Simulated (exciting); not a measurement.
# Li2S (Fm-3m) in exciting: notebook, part 2 of 2

exciting sodium. The steps go on from the part before.

### 3 Band structure, LDA

Input file input.xml:

```xml
<input>
  <title>Li2S</title>
  <structure speciespath="./" tshift="false">
    <crystal scale="1">
      <basevect>0.000000000000 5.375325961498 5.375325961498</basevect>
      <basevect>5.375325961498 0.000000000000 5.375325961498</basevect>
      <basevect>5.375325961498 5.375325961498 0.000000000000</basevect>
    </crystal>
    <species speciesfile="S.xml" rmt="1.9">
      <atom coord="0.000000000000 0.000000000000 0.000000000000"/>
    </species>
    <species speciesfile="Li.xml" rmt="1.7">
      <atom coord="0.750000000000 0.750000000000 0.750000000000"/>
      <atom coord="0.250000000000 0.250000000000 0.250000000000"/>
    </species>
  </structure>
  <groundstate do="fromscratch" ngridk="8 8 8" rgkmax="7" gmaxvr="14" lmaxapw="10" lmaxmat="10" lmaxvr="8" xctype="LDA_PW" stype="Fermi Dirac" swidth="0.00183747" nempty="12" ValenceRelativity="zora" epsengy="1e-05" epspot="1e-05" maxscl="60" outputlevel="low"/>
  <properties>
    <bandstructure>
      <plot1d>
        <path steps="80">
          <point coord="0 0 0" label="G"/>
          <point coord="0.5 0 0.5" label="X"/>
          <point coord="0.5 0.25 0.75" label="W"/>
          <point coord="0.375 0.375 0.75" label="K"/>
          <point coord="0 0 0" label="G"/>
          <point coord="0.5 0.5 0.5" label="L"/>
          <point coord="0.625 0.25 0.625" label="U"/>
          <point coord="0.5 0.25 0.75" label="W"/>
          <point coord="0.5 0.5 0.5" label="L"/>
          <point coord="0.375 0.375 0.75" label="K" breakafter="true"/>
          <point coord="0.625 0.25 0.625" label="U"/>
          <point coord="0.5 0 0.5" label="X"/>
        </path>
      </plot1d>
    </bandstructure>
  </properties>
</input>
```

Potentials or basis: all-electron LAPW+lo, shipped species files, valence relativity zora.

Launch:

```bash
> OMP_NUM_THREADS=1 exciting_smp
```

Results (log left out):

```yaml
Free_energy: -11237.7651 eV
Band_gap_on_the_k_mesh: 3.17 eV, indirect (least direct gap 4.08 eV)
Band_gap_along_the_path: 3.17 eV, indirect (least direct gap 4.08 eV)
```

Levels at the corners of the path, in eV from the valence-band top:
```tsv
point	band 4	band 5	band 6	band 7	band 8	band 9
Γ	0.00	0.00	0.00	4.08	6.01	6.01
X	-2.20	-1.47	-1.47	3.17	6.96	10.86
W	-1.86	-1.86	-1.83	5.32	7.06	8.75
K	-2.13	-2.00	-1.19	4.40	7.91	9.23
Γ	0.00	0.00	0.00	4.08	6.01	6.01
L	-2.94	-0.53	-0.53	5.94	6.37	6.37
U	-2.13	-2.00	-1.19	4.40	7.91	9.23
W	-1.86	-1.86	-1.83	5.32	7.06	8.75
L	-2.94	-0.53	-0.53	5.94	6.37	6.37
K	-2.13	-2.00	-1.19	4.40	7.91	9.23
U	-2.13	-2.00	-1.19	4.40	7.91	9.23
X	-2.20	-1.47	-1.47	3.17	6.96	10.86
```

### 4 Band structure, PBEsol

input.xml: that of step 3 with these lines changed.

```diff
@@ -16,3 +16,3 @@
   </structure>
-  <groundstate do="fromscratch" ngridk="8 8 8" rgkmax="7" gmaxvr="14" lmaxapw="10" lmaxmat="10" lmaxvr="8" xctype="LDA_PW" stype="Fermi Dirac" swidth="0.00183747" nempty="12" ValenceRelativity="zora" epsengy="1e-05" epspot="1e-05" maxscl="60" outputlevel="low"/>
+  <groundstate do="fromscratch" ngridk="8 8 8" rgkmax="7" gmaxvr="14" lmaxapw="10" lmaxmat="10" lmaxvr="8" xctype="GGA_PBE_SOL" stype="Fermi Dirac" swidth="0.00183747" nempty="12" ValenceRelativity="zora" epsengy="1e-05" epspot="1e-05" maxscl="60" outputlevel="normal"/>
   <properties>
@@ -36,2 +36,3 @@
     </bandstructure>
+    <dos nwdos="300" winddos="-0.6 0.5" inttype="tetra" ngrdos="100" nsmdos="2"/>
   </properties>
```

Launch:

```bash
> OMP_NUM_THREADS=1 exciting_smp
```

The run converged. Its results:

- Free energy: -11255.6208 eV
- Band gap on the k mesh: 3.22 eV, indirect (least direct gap 4.13 eV)
- Band gap along the path: 3.22 eV, indirect (least direct gap 4.12 eV)
- All electrons inside the program's atomic spheres: S 13.59; Li 2.12 (radii S 1.9, Li 1.7 bohr)

Levels at the corners of the path, in eV from the valence-band top:
| point | band 4 | band 5 | band 6 | band 7 | band 8 | band 9 |
| --- | --- | --- | --- | --- | --- | --- |
| Γ | 0.00 | 0.00 | 0.00 | 4.12 | 6.14 | 6.14 |
| X | -2.20 | -1.45 | -1.45 | 3.22 | 7.01 | 11.01 |
| W | -1.86 | -1.86 | -1.81 | 5.34 | 7.18 | 8.81 |
| K | -2.12 | -2.00 | -1.17 | 4.45 | 7.96 | 9.38 |
| Γ | 0.00 | 0.00 | 0.00 | 4.12 | 6.14 | 6.14 |
| L | -2.94 | -0.52 | -0.52 | 6.01 | 6.47 | 6.47 |
| U | -2.12 | -2.00 | -1.17 | 4.45 | 7.96 | 9.38 |
| W | -1.86 | -1.86 | -1.81 | 5.34 | 7.18 | 8.81 |
| L | -2.94 | -0.52 | -0.52 | 6.01 | 6.47 | 6.47 |
| K | -2.12 | -2.00 | -1.17 | 4.45 | 7.96 | 9.38 |
| U | -2.12 | -2.00 | -1.17 | 4.45 | 7.96 | 9.38 |
| X | -2.20 | -1.45 | -1.45 | 3.22 | 7.01 | 11.01 |

States per cell in windows of 1 eV (zero at the valence-band top; states under -8 eV left out):
| from (eV) | total |
| --- | --- |
| -8.0 | 0.00 |
| -7.0 | 0.00 |
| -6.0 | 0.00 |
| -5.0 | 0.00 |
| -4.0 | 0.02 |
| -3.0 | 1.52 |
| -2.0 | 2.49 |
| -1.0 | 1.87 |
| 0.0 | 0.04 |
| 1.0 | 0.00 |
| 2.0 | 0.00 |
| 3.0 | 0.11 |
| 4.0 | 0.54 |
| 5.0 | 1.21 |
| 6.0 | 1.64 |
| 7.0 | 1.95 |

### 5 Band structure, RPBE

input.xml: that of step 4 with these lines changed.

```diff
@@ -16,3 +16,5 @@
   </structure>
-  <groundstate do="fromscratch" ngridk="8 8 8" rgkmax="7" gmaxvr="14" lmaxapw="10" lmaxmat="10" lmaxvr="8" xctype="GGA_PBE_SOL" stype="Fermi Dirac" swidth="0.00183747" nempty="12" ValenceRelativity="zora" epsengy="1e-05" epspot="1e-05" maxscl="60" outputlevel="normal"/>
+  <groundstate do="fromscratch" ngridk="8 8 8" rgkmax="7" gmaxvr="14" lmaxapw="10" lmaxmat="10" lmaxvr="8" stype="Fermi Dirac" swidth="0.00183747" nempty="12" ValenceRelativity="zora" epsengy="1e-05" epspot="1e-05" maxscl="60" outputlevel="low">
+    <libxc exchange="XC_GGA_X_RPBE" correlation="XC_GGA_C_PBE"/>
+  </groundstate>
   <properties>
@@ -36,3 +38,3 @@
     </bandstructure>
-    <dos nwdos="300" winddos="-0.6 0.5" inttype="tetra" ngrdos="100" nsmdos="2"/>
+    <dos nwdos="300" winddos="-0.6 0.5" inttype="tetra" ngrdos="100" nsmdos="1"/>
   </properties>
```

Launch:

```bash
> OMP_NUM_THREADS=1 exciting_smp
```

Results (log left out):

- Free energy: -11281.0438 eV
- Band gap on the k mesh: 3.56 eV, indirect (least direct gap 4.47 eV)
- Band gap along the path: 3.56 eV, indirect (least direct gap 4.47 eV)

Levels at the corners of the path, in eV from the valence-band top:
```tsv
point	band 2	band 3	band 4	band 5	band 6	band 7	band 8	band 9	band 10	band 11
Γ	-44.29	-11.02	0.00	0.00	0.00	4.47	6.35	6.35	6.35	11.16
X	-44.31	-10.46	-2.15	-1.40	-1.40	3.56	7.16	11.30	11.30	12.30
W	-44.31	-10.45	-1.81	-1.81	-1.72	5.62	7.46	8.97	8.97	12.13
K	-44.31	-10.46	-2.04	-1.95	-1.13	4.74	8.13	9.67	9.70	10.54
Γ	-44.29	-11.02	0.00	0.00	0.00	4.47	6.35	6.35	6.35	11.16
L	-44.31	-10.59	-2.84	-0.50	-0.50	6.25	6.69	6.69	8.62	12.98
U	-44.31	-10.46	-2.04	-1.95	-1.13	4.74	8.13	9.67	9.70	10.54
W	-44.31	-10.45	-1.81	-1.81	-1.72	5.62	7.46	8.97	8.97	12.13
L	-44.31	-10.59	-2.84	-0.50	-0.50	6.25	6.69	6.69	8.62	12.98
K	-44.31	-10.46	-2.04	-1.95	-1.13	4.74	8.13	9.67	9.70	10.54
U	-44.31	-10.46	-2.04	-1.95	-1.13	4.74	8.13	9.67	9.70	10.54
X	-44.31	-10.46	-2.15	-1.40	-1.40	3.56	7.16	11.30	11.30	12.30
```

States per cell in windows of 0.5 eV (zero at the valence-band top; states under -8 eV left out):
```csv
from (eV),total
-8.0,0.00
-7.5,0.00
-7.0,0.00
-6.5,0.00
-6.0,0.00
-5.5,0.00
-5.0,0.00
-4.5,0.00
-4.0,0.00
-3.5,0.00
-3.0,0.30
-2.5,1.09
-2.0,0.91
-1.5,1.50
-1.0,1.48
-0.5,0.61
0.0,0.01
0.5,0.00
1.0,0.00
1.5,0.00
2.0,0.00
2.5,0.00
3.0,0.00
3.5,0.06
4.0,0.14
4.5,0.26
5.0,0.51
5.5,0.67
6.0,0.40
6.5,1.15
7.0,1.20
7.5,0.94
```

### 6 Band structure, revPBE

input.xml: that of step 5 with these lines changed.

```diff
@@ -16,5 +16,3 @@
   </structure>
-  <groundstate do="fromscratch" ngridk="8 8 8" rgkmax="7" gmaxvr="14" lmaxapw="10" lmaxmat="10" lmaxvr="8" stype="Fermi Dirac" swidth="0.00183747" nempty="12" ValenceRelativity="zora" epsengy="1e-05" epspot="1e-05" maxscl="60" outputlevel="low">
-    <libxc exchange="XC_GGA_X_RPBE" correlation="XC_GGA_C_PBE"/>
-  </groundstate>
+  <groundstate do="fromscratch" ngridk="8 8 8" rgkmax="7" gmaxvr="14" lmaxapw="10" lmaxmat="10" lmaxvr="8" xctype="GGA_PBE_R" stype="Fermi Dirac" swidth="0.00183747" nempty="12" ValenceRelativity="zora" epsengy="1e-05" epspot="1e-05" maxscl="60" outputlevel="high"/>
   <properties>
@@ -38,3 +36,2 @@
     </bandstructure>
-    <dos nwdos="300" winddos="-0.6 0.5" inttype="tetra" ngrdos="100" nsmdos="1"/>
   </properties>
```

Potentials or basis: all-electron LAPW+lo, shipped species files, valence relativity zora.

Launch:

```bash
> OMP_NUM_THREADS=1 exciting_smp
```

INFO.OUT:

```text
================================================================================
EXCITING SODIUM started
All units are atomic (Hartree, Bohr, etc.)
================================================================================

********************************************************************************
* Ground-state run starting from atomic densities                              *
********************************************************************************

++++++++++++++++++++++++++++++++++++++++++++++++++++++++++++++++++++++++++++++++
[... 703 lines left out ...]
 Hartree energy                             :       132.59555717
 Electron-nuclear energy                    :      -873.39472205
 Nuclear-nuclear energy                     :       -60.20371578
 Madelung energy                            :      -496.90107680
 Core-electron kinetic energy               :         0.00000000
[... 15 lines left out ...]
 Estimated fundamental gap                  :         0.12927141
        valence-band maximum at    1      0.0000  0.0000  0.0000
     conduction-band minimum at   21      0.5000  0.5000  0.0000

++++++++++++++++++++++++++++++++++++++++++++++++++++++++++++++++++++++++++++++++
+ Self-consistent loop stopped                                                 +
++++++++++++++++++++++++++++++++++++++++++++++++++++++++++++++++++++++++++++++++
 STATE.OUT is written

********************************************************************************
* Groundstate module stopped                                                   *
********************************************************************************

================================================================================
| EXCITING SODIUM stopped                                                      =
================================================================================
```

WARNINGS.OUT:

```text
Inversion symmetry is present. Consider using input%groundstate%solver%type = "inversionsymmetry"
```

What came out:

```yaml
Free_energy: -11279.7085 eV
Band_gap_on_the_k_mesh: 3.52 eV, indirect (least direct gap 4.43 eV)
Band_gap_along_the_path: 3.52 eV, indirect (least direct gap 4.43 eV)
All_electrons_inside_the_program's_atomic_spheres: S 13.61; Li 2.11 (radii S 1.9, Li 1.7 bohr)
```

Levels at the corners of the path, in eV from the valence-band top:
| point | band 3 | band 4 | band 5 | band 6 | band 7 | band 8 | band 9 | band 10 |
| --- | --- | --- | --- | --- | --- | --- | --- | --- |
| Γ | -11.02 | 0.00 | 0.00 | 0.00 | 4.43 | 6.34 | 6.34 | 6.34 |
| X | -10.46 | -2.15 | -1.40 | -1.40 | 3.52 | 7.15 | 11.28 | 11.28 |
| W | -10.45 | -1.81 | -1.81 | -1.73 | 5.58 | 7.44 | 8.96 | 8.96 |
| K | -10.46 | -2.04 | -1.96 | -1.14 | 4.71 | 8.11 | 9.65 | 9.68 |
| Γ | -11.02 | 0.00 | 0.00 | 0.00 | 4.43 | 6.34 | 6.34 | 6.34 |
| L | -10.59 | -2.85 | -0.50 | -0.50 | 6.23 | 6.67 | 6.67 | 8.58 |
| U | -10.46 | -2.04 | -1.96 | -1.14 | 4.71 | 8.11 | 9.65 | 9.68 |
| W | -10.45 | -1.81 | -1.81 | -1.73 | 5.58 | 7.44 | 8.96 | 8.96 |
| L | -10.59 | -2.85 | -0.50 | -0.50 | 6.23 | 6.67 | 6.67 | 8.58 |
| K | -10.46 | -2.04 | -1.96 | -1.14 | 4.71 | 8.11 | 9.65 | 9.68 |
| U | -10.46 | -2.04 | -1.96 | -1.14 | 4.71 | 8.11 | 9.65 | 9.68 |
| X | -10.46 | -2.15 | -1.40 | -1.40 | 3.52 | 7.15 | 11.28 | 11.28 |

### 7 Summary

| level | outputlevel | gap on the mesh (eV) |
| --- | --- | --- |
| PBE | high | 3.40 |
| LDA | low | 3.17 |
| PBEsol | normal | 3.22 |
| RPBE | low | 3.56 |
| revPBE | high | 3.52 |

Alike in all rows: task band structure; potentials or basis all-electron LAPW+lo, shipped species files, valence relativity zora; no spin polarisation; cell as given; k mesh 8 × 8 × 8; smearing fermi-dirac 0.05 eV; rgkmax 7.

On the cell as given the gap runs from 3.17 eV (LDA) to 3.56 eV (RPBE).

Compare energies only between runs with the same functional and basis.
